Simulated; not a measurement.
# YAu: further runs on the relaxed cell

An exercise on one series of results from a longer session: the logs are not shown, and one member is left open.

Method: DFT PBE, scalar-relativistic, plane waves, PAW.

1 further run of the same task is left out (set aside as unsound or not needed).

## Starting point

The structure is cubic, space group Pm-3m (No. 221). The conventional cell has a = 3.604 Å, b = 3.604 Å, c = 3.604 Å, α = 90.00°, β = 90.00°, γ = 90.00°. Y (site symmetry m-3m) is surrounded by 8 Au at 3.12 Å. Au (site symmetry m-3m) is surrounded by 8 Y at 3.12 Å.

Coordinates:

```
CELL_PARAMETERS angstrom
3.60449 0.00000 0.00000
0.00000 3.60449 0.00000
0.00000 0.00000 3.60449
ATOMIC_POSITIONS crystal
Y 0.50000 0.50000 0.50000
Au 0.00000 0.00000 0.00000
```

It is the result of an earlier relaxation at this level (volume 23.42 Å³/atom; gap on the mesh: none (metal)).

The first run:

The input, input.yaml:

```yaml
crystal:
  lattice:
    - [3.6044859024, 0.0, 0.0]
    - [0.0, 3.6044859024, 0.0]
    - [0.0, 0.0, 3.6044859024]
  atoms:
    - { symbol: "Y", position: [0.5, 0.5, 0.5] }
    - { symbol: Au, position: [0.0, 0.0, 0.0] }
basis:
  ecutwfc: 420
kpoints:
  mp_grid: { grid: [12, 12, 12] }
  band_path:
    path:
      - [[0.0, 0.0, 0.0], [0.0, 0.5, 0.0], [0.5, 0.5, 0.0], [0.0, 0.0, 0.0], [0.5, 0.5, 0.5], [0.0, 0.5, 0.0]]
      - [[0.5, 0.5, 0.5], [0.5, 0.5, 0.0]]
    npoints: 14
hamiltonian:
  xc: pbe
scf:
  occupations: { method: gaussian, width: 0.1 }
  n_extra_bands: 6
output:
  forces: true
  stress: true
  eigenvalues: true
  populations: true
  dos: { projected: true, de: 0.02, nscf_kmesh: { grid: [18, 18, 18] } }
  bader: true
  write_density: true
  write_potential: true
  elf: true
  volumetric_format: npy
```

The run is started by

```bash
$ dft run input.yaml --threads 1 --pin off --max-ram 2560MiB --backend cpu --events-out ev --progress --plain --runs-dir out
```

Among the steps run: Bands, states and charges; The cell under PBEsol; Relaxing with LDA; The cell under PBE+D3(BJ).

One table of the session follows, with a row left open; its other results are not shown here.

It belongs to the step «Relaxed cells side by side». 

| functional | a (Å) | b (Å) | c (Å) | volume (Å³/atom) |
| --- | --- | --- | --- | --- |
| PBE | 3.604 | 3.604 | 3.604 | 23.42 |
| PBEsol | 3.549 | 3.549 | 3.549 | 22.35 |
| LDA | ? | ? | ? | ? |
| PBE+D3(BJ) | 3.558 | 3.558 | 3.558 | 22.52 |

**Question.** Estimate the row for LDA.

The run gave: a (Å): 3.515; b (Å): 3.515; c (Å): 3.515; volume (Å³/atom): 21.71. In the column «a (Å)» it is the lowest.

Caveats from the session: The projections leave out shells that the potentials don't hold, such as empty d states.

Wall times with 2 atoms in the input, where recorded: PBE cell relaxation, 20 s; PBE single point, 21 s; PBE+D3(BJ) cell relaxation, 22 s; LDA cell relaxation, 23 s; PBEsol cell relaxation, 23 s; PBE single point with spin-orbit coupling, 58 s. They ran on one thread of Arm Neoverse V1. Each time covers all that its run computed. The hosts were shared with other jobs. The program was a development build.
